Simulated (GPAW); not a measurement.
Input of a GPAW 26.7.0 run:

Contents of run.py:

```python
from ase import Atoms
from ase.dft.bandgap import bandgap
from ase.io import write
from ase.units import GPa
from gpaw import GPAW, PW

atoms = Atoms(['Ce', 'As'],
              cell=[[0.0, 3.03, 3.03],
                    [3.03, 0.0, 3.03],
                    [3.03, 3.03, 0.0]],
              scaled_positions=[[0.0, 0.0, 0.0],
                                [0.5, 0.5, 0.5]],
              pbc=True)
atoms.set_initial_magnetic_moments([2.5, 0.0])

calc = GPAW(mode=PW(800),
            xc='PBE',
            kpts={'size': (8, 8, 8), 'gamma': True},
            occupations={'name': 'fermi-dirac', 'width': 0.05},
            nbands=21,
            convergence={'density': 1e-05, 'energy': 1e-05},
            maxiter=150,
            txt='gpaw.txt')
atoms.calc = calc
energy = atoms.get_potential_energy()
forces = atoms.get_forces()
stress = atoms.get_stress()
calc.write('gs.gpw')
write('result.traj', atoms)
print(f'Energy: {energy:.6f} eV')
print('Forces (eV/A):')
print(forces.round(4))
print('Stress (GPa):', (stress / GPa).round(3))
print('Moments:', calc.get_magnetic_moments().round(3))
print('Fermi level:', round(calc.get_fermi_level(), 4), 'eV')
print(f'Gap: {bandgap(calc)[0]:.4f} eV, direct: {bandgap(calc, direct=True)[0]:.4f} eV')
```

Potentials or basis: GPAW PAW data sets (gpaw-data 1.2.1), pw.

Launch:

```console
$ OMP_NUM_THREADS=1 python run.py
```

(1) Predict the pressure.

(2) Estimate the band gap on the k mesh.

(3) What does it give for the site moments?

## Answers

(1) -2.4 GPa.

(2) none (metal or under the smearing width).

(3) Ce +0.67; As -0.03 μB.

Caveat: one-centre terms of the f shell are cut off; the magnetic or orbital state may not be the lowest; spin-orbit coupling is left out, which moves the levels of the heavy elements; without U or exact exchange the f levels are misplaced, which can close gaps and shift moments and volumes.

Timing: a run of the PBE single point behind this (2 atoms in its input) took 90 s on one thread of Arm Neoverse V2. The host was shared, so the time is rough.
